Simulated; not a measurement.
Structures of YOF: which is lowest?

Plane-wave DFT with scalar-relativistic PAW potentials, cutoff 420 eV, Γ-centred meshes chosen by cell and gap, Gaussian smearing with energies taken to zero width. Every cell was relaxed (cell and atoms) in a run of its own, within the symmetry of its start. Functional: PBE.

Relaxed structures (starts from databases or built by putting these elements on another compound's sites):
A. R-3m, 6 atoms in the computed cell, a = 3.820 Å, c = 19.109 Å; sites (symmetry × multiplicity) Y 3m × 6, O 3m × 6, F 3m × 6; start: database
B. P4/nmm, 6 atoms in the computed cell, a = 3.860 Å, c = 5.500 Å; sites (symmetry × multiplicity) Y 4mm × 2, O -4m2 × 2, F -4m2 × 2; start: database

Problem. Rank them by energy. Could pressure change the order?

Solution.
| structure | group | E − E(lowest) (meV/atom) | V (Å³/atom) | gap on mesh (eV) |
| --- | --- | --- | --- | --- |
| A | R-3m | 0.0 | 13.41 | 4.98 |
| B | P4/nmm | 8.0 | 13.66 | 5.08 |

A is lowest, 8 meV/atom under B. The lowest is also the densest of these, so pressure wouldn't bring one of the others in at first order. Other structures may lie lower than all of these, and vibrations aren't counted.

Run times: of two timed runs behind this (PBE cell relaxation; inputs of 6 atoms), the shorter took 9.8 s of wall time and the longer 18 s, on 1 to 4 threads of Arm Neoverse V2. The hosts were shared, so the times are rough. The program was a development build.
